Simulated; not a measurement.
## Stress against strain in Se

```yaml
crystal:
  lattice:
    - [4.35517, 0.00000, 0.00000]
    - [-2.17758, 3.77169, 0.00000]
    - [0.00000, 0.00000, 4.94945]
  atoms:
    - { symbol: Se, position: [0.21700, 0.00000, 0.16667] }
    - { symbol: Se, position: [0.00000, 0.21700, 0.83333] }
    - { symbol: Se, position: [0.78300, 0.78300, 0.50000] }
```

Atoms are numbered in the order listed.

The conventional cell has a = 4.355 Å, b = 4.355 Å, c = 4.949 Å, α = 90.00°, β = 90.00°, γ = 120.00°. Around Se (atom 1) lie 2 Se at 2.32 Å.

The geometry is COD entry 9008579, unchecked; take it as a test cell.

Method: DFT, PBE, all-electron LAPW, scalar-relativistic.

The runs use a Γ-centred 8×8×6 k mesh, Fermi–Dirac smearing of 0.03 eV, basis error target 0.5 meV/atom, no spin polarisation.

The strain is applied along the Cartesian axes of the cell as listed (the other components stay zero). Fractional coordinates are held (clamped ions).

σ is the change of stress from the unstrained cell, whose pressure is 5.52 GPa (positive in compression); in σ tension is positive, so slopes are stress–strain coefficients at that pressure.

Only quantities that a quadratic follows smoothly over the whole series are listed; rougher ones are left out.

```csv
εxx = εyy,σzz (GPa),σxx (GPa)
-0.0300,-4.97,-3.21
-0.0200,-3.16,-2.07
0.0000,0.00,0.00
0.0100,1.38,0.94
0.0200,2.63,1.82
0.0300,3.77,2.64
```

(1) Fit the series and read off the stiffness at zero strain.

(2) One run, at εxx = εyy = -0.0100, is withheld. Predict its row.

Results:

(1) Least-squares fits y = p0 + p1 x + p2 x² to the rows give σzz (GPa): p1 = 145, p2 = -660; σxx (GPa): p1 = 97.4, p2 = -320. So C13 + C23 = 145 GPa and C11 + C12 = 97 GPa, for these axes.

(2) The fits give -1.52, -1.01; the run gave -1.51, -1.00.

Timing: 7 timed runs behind this (inputs of 3 atoms) took 71 s to 2.7 min of wall time each (median 2 min), on one thread of Arm Neoverse V1 or Intel Xeon Platinum 8488C (Sapphire Rapids), where recorded. Launch command of the longest: `dft run input.yaml --threads 1 --pin off --max-ram 3072MiB --backend cpu --events-out ev --progress --plain --runs-dir out`. Some hosts were shared, and the program was a development build.
